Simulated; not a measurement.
LiPb:

```
Pb Li
1.0
     2.49350    1.43962    2.06267
    -2.49350    1.43962    2.06267
     0.00000   -2.87925    2.06267
Pb Li
1 1
Cartesian
  0.0000 0.0000 0.0000
  0.0000 0.0000 3.0940
```

| Item | Value |
| --- | --- |
| Program | unnamed code |
| Task | relaxation of cell and atoms |
| Functional | BLYP |
| Potentials or basis | built-in PAW |
| Cutoff | 420 eV (not typed: the program's choice for these potentials) |
| k mesh | 8 × 8 × 8 |
| Occupations | fermi-dirac, width 0.05 eV |
| Spin | no spin polarisation |

At the start: volume 22.21 Å³/atom.

Problem. How do energy, volume and symmetry change on relaxing?

Solution. It ends after 7 steps and the volume is 24.23 Å³/atom (+9.1 %); space group Pm-3m (No. 221, to 0.05 Å).

The path:
```tsv
step	energy change (eV)	largest force (eV/Å)	volume (Å³)
1	0.0000	0.0000	44.43
2	-0.0324	0.0000	49.28
3	-0.0336	0.0000	48.59
4	-0.0337	0.0000	48.47
5	-0.0337	0.0000	48.44
6	-0.0337	0.0000	48.45
7	-0.0342	0.0000	48.45
```

Final structure:
```
Pb Li
1.0
     2.57725    1.48798    2.10575
    -2.57725    1.48798    2.10575
     0.00000   -2.97595    2.10575
Pb Li
1 1
Direct
  0.00000 0.00000 0.00000
  0.50000 0.50000 0.50000
```

Caveat: the plane-wave basis is chosen anew once the cell has moved, so the energies of steps on either side of that aren't comparable; the PAW data sets come from PBE, with cores solved anew for the run's functional, which leaves a small shift of forces and pressure.

Timing: the BLYP cell relaxation behind this (2 atoms in its input) needed 5 s (wall time) on 2 threads of Intel Xeon 6975P-C (Granite Rapids), with a peak memory of 0.38 GiB. The command was `dft run input.yaml --threads 2 --pin off --max-ram 5632MiB --backend cpu --events-out ev --progress --plain --runs-dir out`. The host was shared, so the time is rough. The program was a development build.
